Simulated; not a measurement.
K2ZrSi3O9 and a variant

Base: an entry of the Crystallography Open Database (COD) whose atoms were relaxed with PBE, the cell held.

```
K Zr Si O
1.0
     6.93600    0.00000    0.00000
    -3.46800    6.00675    0.00000
     0.00000    0.00000   10.18220
K Zr Si O
4 2 6 18
Direct
  0.33333 0.66667 0.05470
  0.66667 0.33333 0.55470
  0.66667 0.33333 0.94530
  0.33333 0.66667 0.44530
  0.00000 0.00000 0.00000
  0.00000 0.00000 0.50000
  0.38591 0.26409 0.25000
  0.12182 0.38591 0.75000
  0.73591 0.12182 0.25000
  0.61409 0.73591 0.75000
  0.87818 0.61409 0.25000
  0.26409 0.87818 0.75000
  0.48078 0.08746 0.25000
  0.39332 0.48078 0.75000
  0.91254 0.39332 0.25000
  0.51922 0.91254 0.75000
  0.60668 0.51922 0.25000
  0.08746 0.60668 0.75000
  0.25448 0.24301 0.11550
  0.01146 0.25448 0.61550
  0.75699 0.01146 0.11550
  0.74552 0.75699 0.61550
  0.98854 0.74552 0.11550
  0.24301 0.98854 0.61550
  0.74552 0.75699 0.88450
  0.98854 0.74552 0.38450
  0.24301 0.98854 0.88450
  0.25448 0.24301 0.38450
  0.01146 0.25448 0.88450
  0.75699 0.01146 0.38450
```

Atoms are numbered from 1 in the order listed; like atoms form one site, named after its first atom.

Computed with an electronic-structure code: DFT, PBE, plane waves and PAW, scalar-relativistic, 420 eV cutoff, Γ-centred 4×4×2 k-points, Fermi–Dirac smearing 0.02 eV.

Task: Variant: atom 8 (Si) moved by 0.05 Å along (0.000, 0.050, 0.000) Å. What happens to the gradients (10²¹ V/m²)?

Result: 

```csv
site,atoms,V_zz base,η base,V_zz variant,η variant
K1,"1, 4",2.82,0.00,2.88,0.02
K2,"2, 3",2.82,0.00,2.84,0.03
Zr,"5, 6",-0.24,0.00,-0.29,0.51
Si8,8,3.13,0.95,1.77,0.84
Si10,10,3.13,0.95,3.15,0.96
Si12,12,3.13,0.95,3.16,0.98
O14,14,7.84,0.41,7.43,0.46
O16,16,7.84,0.41,7.80,0.42
O18,18,7.84,0.41,7.36,0.44
O19,"19, 28",4.98,0.13,4.96,0.12
O20,"20, 29",4.98,0.13,5.33,0.10
O21,"21, 30",4.98,0.13,4.98,0.13
O22,"22, 25",4.98,0.13,4.99,0.11
O24,"24, 27",4.98,0.13,5.02,0.11
```

The largest change of V_zz is on Si8, from 3.13 to 1.77. In per cent, |V_zz| changes by +1 to +2 on K, -43 to +1 on Si, -6 to +7 on O (all sites that start above 0.5). Where |V_zz| stays above 0.1, η moves most on Zr, from 0.00 to 0.51. The table leaves out 7 of the 21 sites, with |V_zz| up to 7.85; their tensors move by 0.02 at most along any direction. The statements above cover all sites. The number of symmetry-distinct sites goes from 5 to 21.

Without spin–orbit coupling (the program notes it for Zr) the gradients can shift by some per cent, and by up to a factor of two, as the program warns.
For the variant: The atoms aren't relaxed after the move (largest force 2.2 eV/Å).

Two timed runs behind this (inputs of 30 atoms) took 2.7 min of wall time each, on one thread of Arm Neoverse V1. Launch command: `dft run input.yaml --threads 1 --pin off --max-ram 3072MiB --backend cpu --events-out ev --progress --plain --runs-dir out`. The hosts were shared with other jobs. The program was a development build.
